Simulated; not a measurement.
SnSb, DFT, LDA, PAW with the program's default frozen-core files, scalar-relativistic, run on 1 thread of Arm Neoverse V2 on a shared host.

The cell is COD entry 9008724, as deposited and not checked against the literature; nothing was relaxed. The listed cell was then made from it by scaling, straining or moving an atom.

Command: `dft run input.yaml --threads 1 --pin off --max-ram 3072MiB --backend cpu --events-out ev --progress --plain --runs-dir out`

```yaml
crystal:
  lattice:
    - [0.0, 3.03435, 3.065]
    - [3.03435, 0.0, 3.065]
    - [3.03435, 3.03435, 0.0]
  atoms:
    - { symbol: Sn, position: [0.0, 0.0, 0.0] }
    - { symbol: Sb, position: [0.5, 0.5, 0.5] }
kpoints:
  mp_grid: { grid: [9, 9, 9] }
scf:
  occupations: { method: fermi_dirac, width: 0.03 }
hamiltonian:
  xc: lda
  pseudopotentials: { kind: paw }
output:
  forces: true
  stress: true
  eigenvalues: true
  efg: { contact_densities: true }
  write_density: true
  write_potential: true
  elf: true
  volumetric_format: npy
```

(1) How large is the problem that the program sets up?

(2) Estimate the wall time and the peak memory.

(3) And the same cell and mesh by all-electron PAW (datasets made for this crystal), asked for forces, stress, eigenvalues, efg, on the same hardware?

## Answers

(1) 75 irreducible k-points, 1091 plane waves at Γ, 19 bands.

(2) 7.8 s of wall time for 7 SCF iterations, with a peak of 0.42 GiB. Times on shared machines scatter by tens of per cent.

(3) 10 s, peak memory 0.48 GiB.
